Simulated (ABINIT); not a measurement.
Runs of ABINIT 10.8.3 (patched build) on CaSb2. Symmetry: P2_1/m, No. 11, monoclinic system. Conventional cell: a = 4.697 Å, b = 4.271 Å, c = 9.001 Å, α = 90.00°, β = 103.03°, γ = 90.00°. Sb (site symmetry m) is surrounded by 2 Sb at 2.96 Å and 4 Ca at 3.28 Å. Sb (site symmetry m) is surrounded by 2 Sb at 2.91 Å and 2 Ca at 3.30 to 3.35 Å. Around Ca (site symmetry m) lie 10 Sb at 3.28 to 3.73 Å. The cell is a database's computed one.

| level | potentials or basis | k mesh | cutoff (eV) | fine-grid cutoff | mesh quality | gap on the mesh (eV) | pressure (GPa) | largest force (eV/Å) |
| --- | --- | --- | --- | --- | --- | --- | --- | --- |
| LDA | JTH PAW LDA v2.0 | 4 × 4 × 2 | 463 | 925.187 eV | coarse | none | - | 0.11 |
| PBE | JTH PAW PBE v2.0 | 5 × 5 × 2 | 517 | 1034.03 eV | not flagged | none | 0.1 | 0.19 |
| PBE | JTH PAW PBE v2.0 | 4 × 4 × 2 | 517 | 1034.03 eV | coarse | none | (a) | (b) |
| LDA | JTH PAW LDA v2.0 | 5 × 5 × 2 | 463 | 925.187 eV | not flagged | none | - | 0.06 |

Alike in all rows: task single point; no spin polarisation; cell as given; smearing fermi-dirac 0.05 eV.

Question: Estimate the missing entries.

Answer: (a) 0.0; (b) 0.28.

Caveats: some runs use coarse meshes.

A k mesh can miss the band edges, and the runs leave out spin-orbit coupling on Sb.

A gap of «none» marks a metal or a gap under the smearing width.

Wall-clock times with 6 atoms in the input: LDA single point (2 runs), 2.1 to 2.4 min each; PBE single point (2 runs), 2.5 to 3.3 min each. They ran on one thread of Arm Neoverse V2. Launch command: `abinit run.abi > log 2>&1`. Each time covers all that its run computed. The hosts were shared with other jobs.
